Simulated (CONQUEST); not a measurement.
## Rh under changes of volume

One of the cells (13.671 Å³/atom); the others are scaled copies at fixed shape and fractional positions:

```
CELL_PARAMETERS angstrom
2.68397 0.00000 0.00000
0.00000 2.68397 0.00000
0.00000 0.00000 3.79570
ATOMIC_POSITIONS crystal
Rh 0.00000 0.00000 0.00000
Rh 0.50000 0.50000 0.50000
```

| Quantity | Value |
| --- | --- |
| Program | CONQUEST 1.3 |
| Functional | PBE |
| Potentials or basis | PseudoDojo NC PBE, DZP, grid of 32 × 32 × 36 points |
| k mesh | 8 × 8 × 6 |
| Occupations | fermi-dirac, width 0.05 eV |
| Spin | no spin polarisation |

| volume (Å³/atom) | energy over the lowest point (meV/atom) | pressure (GPa) |
| --- | --- | --- |
| 12.851 | 134.88 | 35.0 |
| 13.125 | 83.17 | 26.4 |
| 13.398 | ? | ? |
| 13.671 | 18.51 | 12.5 |
| 13.945 | 2.94 | 6.1 |
| 14.492 | 0.00 | -3.4 |

**Question.** What does the run at 13.398 Å³/atom give?

**Answer.** Energy over the lowest point 44.72 meV/atom; pressure 18.8 GPa.

Worked out: A Birch-Murnaghan fit of order 3 (a polynomial in V^(-2/3)) to the other rows has its minimum at 14.26 Å³/atom with B0 = V·E''(V) = 264 GPa and B' = 4.3. It gives 44.88 meV/atom at 13.398 Å³/atom, against the run's 44.72, and -dE/dV = 18.8 GPa, against 18.8.

Energies are extrapolated to zero smearing.

Caveats: the basis of atomic orbitals isn't converged, which shifts pressures, moduli and gaps; the run breaks the cell's symmetry a little (some runs).

Timing: 6 timed runs behind this (PBE equation of state) took 51 to 56 s of wall time each (median 53 s), on one thread of AMD EPYC 9R45 (Zen 5). Launch command: `Conquest`. The hosts were shared with other jobs, which can slow a run.
